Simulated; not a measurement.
VO2:

```
V O
1.0
     5.43648    0.00000    0.00000
     0.00000    4.50496    0.00000
    -2.03680    0.00000    5.03763
V O
4 8
Direct
  0.24917 0.00422 0.24518
  0.75083 0.50422 0.25482
  0.75083 0.99578 0.75482
  0.24917 0.49578 0.74518
  0.40081 0.29863 0.10095
  0.59919 0.79863 0.39905
  0.59919 0.70137 0.89905
  0.40081 0.20137 0.60095
  0.10015 0.79831 0.90094
  0.89985 0.29831 0.59906
  0.89985 0.20169 0.09906
  0.10015 0.70169 0.40094
```

The cell is a database's computed one.

- Program: an electronic-structure code
- Task: relaxation of cell and atoms
- Functional: RPBE
- Potentials or basis: built-in PAW
- Cutoff: 420 eV (not typed: the program's choice for these potentials)
- k mesh: 5 × 6 × 5
- Occupations: fermi-dirac, width 0.05 eV
- Spin: collinear spin, ferromagnetic start
- Starting moments: [2.0, 2.0, 2.0, 2.0, 0.0, 0.0, 0.0, 0.0, 0.0, 0.0, 0.0, 0.0] μB

At the start: volume 10.28 Å³/atom.

Task: How do energy, volume and symmetry change on relaxing?

Result: It ends after 18 steps; space group P2_1/c (No. 14, to 0.05 Å); moment 4.00 μB per cell.

Step by step:
```csv
step,energy change (eV),largest force (eV/Å),volume (Å³)
1,0.0000,0.2883,123.38
2,-0.3122,0.5305,122.71
3,-0.4239,0.1672,120.27
4,-0.4325,0.3915,122.11
5,-0.4432,0.0961,122.85
6,-0.4479,0.0906,122.87
7,-0.4530,0.0947,122.50
8,-0.4584,0.0853,122.58
9,-0.4603,0.0613,122.70
10,-0.4610,0.0414,122.97
11,-0.4617,0.0410,122.98
12,-0.4618,0.0342,123.25
13,-0.4633,0.0191,123.00
14,-0.4627,0.0038,123.20
15,-0.4768,0.0031,123.20
16,-0.4766,0.0192,123.39
17,-0.4766,0.0022,123.40
18,-0.4776,0.0022,123.40
```

Final structure:
```
CELL_PARAMETERS angstrom
5.43580 0.00000 -0.20695
0.00000 4.63627 0.00000
-2.22831 0.00000 4.98113
ATOMIC_POSITIONS crystal
V 0.24931 0.01070 0.22209
V 0.75069 0.51070 0.27791
V 0.75069 0.98930 0.77791
V 0.24931 0.48930 0.72209
O 0.40135 0.30494 0.09874
O 0.59865 0.80494 0.40126
O 0.59865 0.69506 0.90126
O 0.40135 0.19506 0.59874
O 0.10249 0.80077 0.89958
O 0.89751 0.30077 0.60042
O 0.89751 0.19923 0.10042
O 0.10249 0.69923 0.39958
```

Caveat: the plane-wave basis is chosen anew once the cell has moved, so the energies of steps on either side of that aren't comparable; the pressure holds a Pulay correction of +0.7 GPa for the finite cutoff; the PAW data sets come from PBE, with cores solved anew for the run's functional, which leaves a small shift of forces and pressure.

The RPBE cell relaxation behind this (12 atoms in its input) took 10 min of wall time on 2 threads of Arm Neoverse V1, with a peak memory of 0.86 GiB. Command: `dft run input.yaml --threads 2 --pin off --max-ram 5120MiB --backend cpu --events-out ev --progress --plain --runs-dir out`. The host was shared, so the time is rough. The program was a development build.
